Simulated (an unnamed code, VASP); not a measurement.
**Si (Fd-3m) in two plane-wave programs**

Aim: how closely do two programs agree when they are given the same cell, functional and k mesh? The cell is taken from a series of runs on this material, whose earlier steps may have relaxed, scaled, displaced or heated it; both programs get it as it stands.

Main program and level: unnamed code; plane waves, with VASP 6.6.1 beside it; PBE.

## 1. Set-up

The structure is cubic, space group Fd-3m (No. 227). The conventional cell has a = 5.470 Å, b = 5.470 Å, c = 5.470 Å, α = 90.00°, β = 90.00°, γ = 90.00°. Si has 4 Si at 2.37 Å nearest. That group holds within 0.01 Å; judged at 0.001 Å it is R-3m (No. 166).

## 2. The unnamed code: single point, PBE

The unnamed code runs on its default PAW (the set named soft_2) files.

With cell and atoms fixed, the geometry can't cause a difference; cores, projectors, grids and the points listed under the comparison can.

input.yaml reads:

```yaml
crystal:
  lattice:
    - [0.0, 2.7348916207, 2.7348916207]
    - [2.7348916207, 0.0, 2.7348916207]
    - [2.7348916207, 2.7348916207, 0.0]
  atoms:
    - { symbol: Si, position: [0.4998878082, 0.4998878082, 0.4998878085] }
    - { symbol: Si, position: [0.7501121915, 0.7501121915, 0.7501121917] }
basis:
  ecutwfc: 420.0
  ecutrho_ratio: 4
  xc_grid: 2
  precision: f64
hamiltonian:
  pseudopotentials: { kind: paw }
scf:
  max_iter: 120
  self_checks: high
  occupations: { method: fixed }
kpoints:
  mp_grid: { grid: [7, 7, 7] }
  band_path: { path: [VBM, CBM], npoints: 1 }
checkpoint:
  write: "../edges.run"
  compress: false
  write_wavefunctions: true
  write_every: 100000
```

On the command line:

```
$ dft run input.yaml --threads 2 --pin off --max-ram 4710MiB --backend cpu --events-out ev --progress --plain --runs-dir out
```

Numbers of over 12 decimals in the logs are rounded to 6 here.

Log:

```text
Engine: dft, aarch64-unknown-linux-gnu
Pseudopotentials: kind: paw
Pseudopotential: Si, paw, valence charge 4, recommended cutoff 420 eV (normal), Si.paw
Functional definition: PBE
  parameter kappa = 0.804
  parameter beta = 0.066725
  exchange = pbe_x(kappa = kappa, mu = beta*pi^2/3)
  correlation = pbe_c(beta = beta)
Crystal: 2 atoms, lattice volume = 40.912 Å³
Basis set: ecut = 420 eV, 821 PW (Γ), exchange–correlation on 54×54×54 points (8 copies of the dense FFT grid, shifted against one another)
Bands: 8, of which v1, the nominal top of the filled ones, is band 4 counted from 1 (3 counted from 0)
Symmetry: 12 space group operations
Space group: R-3m (ITA 166), of the structure as read, at distance tolerance 3.4e-5 Å
k-points: 44 of 343
Non-local potential: Si, projectors of the file, l = 0: 2, l = 1: 2, l = 2: 2
PAW form: soft (Blöchl's): semilocal exchange-correlation on the pseudo side does not see the compensation charge
PAW one-centre angular grid: Si, 110 points (default); XC on 64 Gauss nodes
Initial density: superposition of atomic densities (neutral atoms: chi_scale 0, normalization atom), corrected by the library's trained network
Initial wavefunctions: pseudopotential atomic-orbital guess
Functional: x = pbe(κ = 0.804, μ = 0.219515), c = pbe(β = 0.066725)
SCF iter   1: F=—  HF=-1271.610613 eV  |F-HF|=—  |Δ(HF+E_count)|=         —  Δρ=1.15e-3  dr2=3.21e-4  ethr=1.77e-3  ⟨swp⟩=4.2  Hψ=2537  notcnv=0  defer=76
preconditioner: auto → none  [insulator: Δε(μ)=0.597 eV  Ē_g=9.377 eV  n_scr=8 (ndim 8)  ℏωp=16.4 eV  f_vac=0.000  ε∞_Penn≈4.1]
SCF iter   2: F=—  HF=-1271.610949 eV  |F-HF|=—  |Δ(HF+E_count)|=   3.36e-4  Δρ=4.78e-4  dr2=4.95e-5  ethr=4.01e-6  ⟨swp⟩=2.0  Hψ=949  notcnv=0  defer=84
SCF iter   3: F=—  HF=-1271.610990 eV  |F-HF|=—  |Δ(HF+E_count)|=   4.12e-5  Δρ=9.39e-5  dr2=2.29e-6  ethr=6.19e-7  ⟨swp⟩=2.0  Hψ=528  notcnv=0  defer=75
iter 4 did not close the SCF: its close was put off for the readings that it lacked (scf_convergence_deferred on its scf_iter line)
SCF iter   4: F=-1271.610992 eV  HF=-1271.610992 eV  |F-HF|=1.59e-8  |Δ(HF+E_count)|=   1.60e-6  Δρ=1.62e-5  dr2=8.24e-8  ethr=2.86e-8  ⟨swp⟩=2.0  Hψ=528  notcnv=0  defer=76
iter 5 did not close the SCF: its close was put off for the readings that it lacked (scf_convergence_deferred on its scf_iter line)
SCF iter   5: F=-1271.610992 eV  HF=-1271.610992 eV  |F-HF|=6.63e-10  |Δ(HF+E_count)|=   2.66e-8  Δρ=1.81e-6  dr2=5.63e-10  ethr=1.03e-9  ⟨swp⟩=2.4  Hψ=544  notcnv=0  defer=78
SCF iter   6: F=-1271.610992 eV  HF=-1271.610992 eV  |F-HF|=1.14e-12  |Δ(HF+E_count)|=  7.51e-10  Δρ=1.59e-7  dr2=7.03e-12  ethr=7.03e-12  ⟨swp⟩=4.1  Hψ=2205  notcnv=0
SCF 1 converged in 6 iterations: F = -1271.610992 eV  dr2 = 7.03e-12
  greatest PAW one-centre occupation: 0.632 electrons in one spin orbital (limit 2), on the Si atom at site 1 (counted from 0), in its partial waves of l = 0
NSCF: frozen V_eff on 32 k-points
NSCF: frozen V_eff on 32 k-points
[...]
SCF converged after 6 iterations
Free energy (F): -1271.610992 eV
Harris-Foulkes:  -1271.610992 eV  (|F-HF|=1.14e-12)
Internal energy: -1271.610992 eV  (E = F + TS)
E sigma→0 (E₀):  -1271.610992 eV
Fermi energy:    6.020710 eV
--- Per-component energies (eV) ---
  E_band       = 8.060224
  E_kinetic    = 80.187407
  E_local      = -56.171603  (includes V_loc(G=0)·N_el)
  E_nonlocal   = 51.738748
  E_hartree    = 15.200147
  E_xc         = -110.126192
  E_vxc        = -93.160588  (∫ρ·V_xc dr)
  E_paw        = -1025.540680  (= ΣΔE_a)
  E_vpaw       = -4.934058  (= ΣTr[D̂ρ^β])
  E_aug_tail   = 0.000013  (compensation charges beyond the density's cutoff)
  E_ewald      = -226.898831
  E_smearing   = -0.000000  (= −TS)
  E_closure    = 0.000000  (closes the sum)
  Σ components = -1271.610992   (vs F -1271.610992, Δ=0.00e0)
--- Band table (eV; the first three rows and the last of 44) ---
  k-point 0: bands = ["-5.8064", "6.0031", "6.0031", "6.0207", "8.5525", "8.5629", "8.5629", "9.1275"]
  k-point 1: bands = ["-5.5451", "4.0845", "5.6534", "5.6672", "8.3805", "9.0658", "9.0755", "10.8469"]
  k-point 2: bands = ["-4.7929", "1.5024", "5.1453", "5.1579", "7.8370", "9.5227", "9.5364", "13.3098"]
  k-point 43: bands = ["-3.3334", "-0.7050", "3.3888", "4.5276", "8.2197", "9.7032", "10.1294", "14.0933"]
```

The job ended after 1.7 s (2 threads of Arm Neoverse V1, shared host; peak memory 0.26 GiB).

## 3. VASP: single point, PBE

The same cell, functional and mesh now go to VASP, with its own data sets.

Lines of VASP's logs that name or quote its potential files are left out.

INCAR reads:

```
SYSTEM = Si
PREC = Accurate
ENCUT = 400
EDIFF = 1E-06
NELM = 120
ISMEAR = 0
SIGMA = 0.01
LREAL = .FALSE.
ALGO = Normal
GGA = PE
NBANDS = 10
LORBIT = 11
LWAVE = .FALSE.
LCHARG = .FALSE.
ISIF = 2
LASPH = .TRUE.
GGA_COMPAT = .FALSE.
EFERMI = MIDGAP
KPAR = 8
```

POSCAR reads:

```
Si
1.0
    0.0000000000      2.7348916207      2.7348916207
    2.7348916207      0.0000000000      2.7348916207
    2.7348916207      2.7348916207      0.0000000000
Si
2
Direct
    0.4998878082      0.4998878082      0.4998878085
    0.7501121915      0.7501121915      0.7501121918
```

KPOINTS reads:

```
Automatic mesh
0
Gamma
7 7 7
0 0 0
```

The projector-augmented-wave data sets are Si (PBE family, release 64).

On the command line:

```
$ mpirun -np 8 vasp_std
```

Log:

```text
[banner, memory and clock lines left out]
running    8 mpi-ranks, on    1 nodes
 distrk:  each k-point on    1 cores,    8 groups
 distr:  one band on    1 cores,    1 groups

 POSCAR found type information on POSCAR Si
 POSCAR found :  1 types and       2 ions
|                                                                             |
|           W    W    AA    RRRRR   N    N  II  N    N   GGGG   !!!           |
|           W    W   A  A   R    R  NN   N  II  NN   N  G    G  !!!           |
|           W    W  A    A  R    R  N N  N  II  N N  N  G       !!!           |
|           W WW W  AAAAAA  RRRRR   N  N N  II  N  N N  G  GGG   !            |
|           WW  WW  A    A  R   R   N   NN  II  N   NN  G    G                |
|           W    W  A    A  R    R  N    N  II  N    N   GGGG   !!!           |
|                                                                             |
|     For optimal performance we recommend to set                             |
|       NCORE = 2 up to number-of-cores-per-socket                            |
|     NCORE specifies how many cores store one orbital (NPAR=cpu/NCORE).      |
|     This setting can greatly improve the performance of VASP for DFT.       |
|     The default, NCORE=1 might be grossly inefficient on modern             |
|     multi-core architectures or massively parallel machines. Do your        |
|     Unfortunately you need to use the default for GW and RPA                |
|     calculations (for HF NCORE is supported but not extensively tested      |
|     yet).                                                                   |
|                                                                             |

 LDA part: xc-table for (Slater+PW92), standard interpolation
 POSCAR, INCAR and KPOINTS ok, starting setup
 FFT: planning ... GRIDC
 FFT: planning ... GRID_SOFT
 FFT: planning ... GRID
 WAVECAR not read
 entering main loop
       N       E                     dE             d eps       ncg     rms          rms(c)
DAV:   1     0.556862825397E+01    0.55686E+01   -0.28079E+03   880   0.520E+02
DAV:   2    -0.105642283445E+02   -0.16133E+02   -0.15408E+02  1228   0.791E+01
DAV:   3    -0.110063091806E+02   -0.44208E+00   -0.44112E+00  1058   0.120E+01
DAV:   4    -0.110097689793E+02   -0.34598E-02   -0.34595E-02  1102   0.138E+00
DAV:   5    -0.110097979524E+02   -0.28973E-04   -0.28973E-04  1098   0.109E-01    0.475E+00
DAV:   6    -0.108930377475E+02    0.11676E+00   -0.68678E-02  1008   0.115E+00    0.289E+00
DAV:   7    -0.108389040002E+02    0.54134E-01   -0.13342E-01  1044   0.172E+00    0.170E-01
DAV:   8    -0.108401368978E+02   -0.12329E-02   -0.48724E-03  1006   0.407E-01    0.792E-02
DAV:   9    -0.108403447851E+02   -0.20789E-03   -0.20287E-04  1178   0.910E-02    0.568E-02
DAV:  10    -0.108403695488E+02   -0.24764E-04   -0.23705E-05  1014   0.297E-02    0.567E-03
DAV:  11    -0.108403699961E+02   -0.44720E-06   -0.14407E-06  1136   0.681E-03
   1 F= -.10840370E+02 E0= -.10840370E+02  d E =0.000000E+00
```

Parts of OUTCAR (step 3):

```text
ion  position               nearest neighbor table
   1  0.500  0.500  0.500-   2 2.37   2 2.37   2 2.37   2 2.37
   2  0.750  0.750  0.750-   1 2.37   1 2.37   1 2.37   1 2.37

  LATTYP: Found a face centered cubic cell.
 ALAT       =     5.4697832414

 Subroutine GETGRP returns: Found 12 space group operations
 (whereof  6 operations were pure point group operations)

The static configuration has the point symmetry C_3v.
 The point group associated with its full space group is D_3d.

 Found     44 irreducible k-points:

   k-points           NKPTS =     44   k-points in BZ     NKDIM =     44   number of bands    NBANDS=     10

   dimension x,y,z NGX =    28 NGY =   28 NGZ =   28
   dimension x,y,z NGXF=    56 NGYF=   56 NGZF=   56

   ENCUT  =  400.0 eV  29.40 Ry    5.42 a.u.   6.31  6.31  6.31*2*pi/ulx,y,z

   NELECT =       8.0000    total number of electrons

 k-points in reciprocal lattice and weights: Automatic mesh
   0.00000000  0.00000000  0.00000000       0.003
   0.14285714  0.00000000  0.00000000       0.017
   0.14285714  0.14285714  0.14285714       0.006
   0.28571429  0.00000000  0.00000000       0.017
   0.28571429  0.28571429  0.28571429       0.006
   0.42857143  0.00000000  0.00000000       0.017
   0.42857143  0.42857143  0.42857143       0.006
   0.14285714  0.14285714  0.00000000       0.017
   0.28571429  0.14285714  0.00000000       0.035
[...]
-0.28571429  0.42857143  0.14285714       0.035
   0.42857143  0.28571429 -0.28571429       0.035

 average (electrostatic) potential at core
       1 -83.4835       2 -83.4835

 E-fermi :   5.9254

 k-point     1 :       0.0000    0.0000    0.0000
  band No.  band energies     occupation
      1      -6.1978      2.00000
      2       5.6079      2.00000
      3       5.6079      2.00000
      4       5.6255      2.00000
      5       8.1624      0.00000
      6       8.1728      0.00000
      7       8.1728      0.00000
      8       8.7410      0.00000
      9      13.3235      0.00000
    ...

 k-point     2 :       0.1429    0.0000    0.0000
  band No.  band energies     occupation
      1      -5.9365      2.00000
      2       3.6912      2.00000
      3       5.2589      2.00000
      4       5.2726      2.00000
      5       7.9909      0.00000
      6       8.6754      0.00000
      7       8.6851      0.00000
      8      10.4579      0.00000
      9      12.7733      0.00000
    ...

 k-point     3 :       0.1429    0.1429    0.1429
  band No.  band energies     occupation
      1      -5.9367      2.00000
      2       3.7008      2.00000
      3       5.2601      2.00000
      4       5.2601      2.00000
      5       7.9854      0.00000
      6       8.6811      0.00000
      7       8.6811      0.00000
      8      10.4610      0.00000
      9      12.7770      0.00000
    ...

  Total       -0.0100584     -0.0100584     -0.0100584     -0.0109641     -0.0109641     -0.0109641
  in kB       -0.3939048     -0.3939048     -0.3939048     -0.4293700     -0.4293700     -0.4293700
  external PRESSURE =      -0.3939048 kB  Pullay stress =       0.0000000 kB

  energy-cutoff  :      400.00
  volume of cell :       40.91
      direct lattice vectors                 reciprocal lattice vectors
     0.000000000  2.734891621  2.734891621    -0.182822601  0.182822601  0.182822601
     2.734891621  0.000000000  2.734891621     0.182822601 -0.182822601  0.182822601
     2.734891621  2.734891621  0.000000000     0.182822601  0.182822601 -0.182822601

 POSITION                                       TOTAL-FORCE (eV/Angst)
 -----------------------------------------------------------------------------------
      2.73428      2.73428      2.73428         0.015981      0.015981      0.015981
      4.10295      4.10295      4.10295        -0.015981     -0.015981     -0.015981
 -----------------------------------------------------------------------------------
    total drift:                               -0.000000     -0.000000      0.000000

  FREE ENERGIE OF THE ION-ELECTRON SYSTEM (eV)
  ---------------------------------------------------
  free  energy   TOTEN  =       -10.8403699961 eV

  energy  without entropy=      -10.8403699961  energy(sigma->0) =      -10.84037000

 total charge
# of ion       s       p       d       tot
------------------------------------------
    1        0.750   0.929   0.000   1.679
    2        0.750   0.929   0.000   1.679
--------------------------------------------------
tot          1.500   1.858   0.000   3.357

[... 3 further parts left out ...]
```

The run ends at a pressure of -0.04 GPa, with forces up to 0.028 eV/Å.

## 4. Differences

Known differences besides the potentials themselves: fixed occupations in the unnamed code, narrow Gaussian smearing in VASP; the cutoff is 420 eV in the unnamed code and 400 eV in VASP. Total energies have different zeros and are not compared.

The two programs side by side:

```
              quantity  unnamed  VASP  difference
gap on the k mesh (eV)   0.597  0.600      -0.002
```

A gap on the mesh is an upper bound, since the band edges may lie between its points.

## 5. Summary of results

```json
{"difference in gap on the k mesh (single point, PBE)": "-0.0024 eV"}
```

**Reading.** The difference in gap on the k mesh is -0.0024 eV (single point, PBE), within the 0.08 eV picked in this series as the mark of a large difference. How closely two codes agree says nothing of how well the functional describes the real material.

[Lines on the potential files, build, host, timing and source positions are cut from VASP's logs without a mark.]

[Logs are printed without paths, hosts, clocks, repeated set-up lines and the standing remarks that a program may print on its own settings, such as how far it seeks lower states.]

[Hosts, paths, dates, database ids (printed as entryN), source tags and the programs' standing remarks are cut or masked in the printed files.]

[VASP runs that did not converge can be left out without a line of their own.]
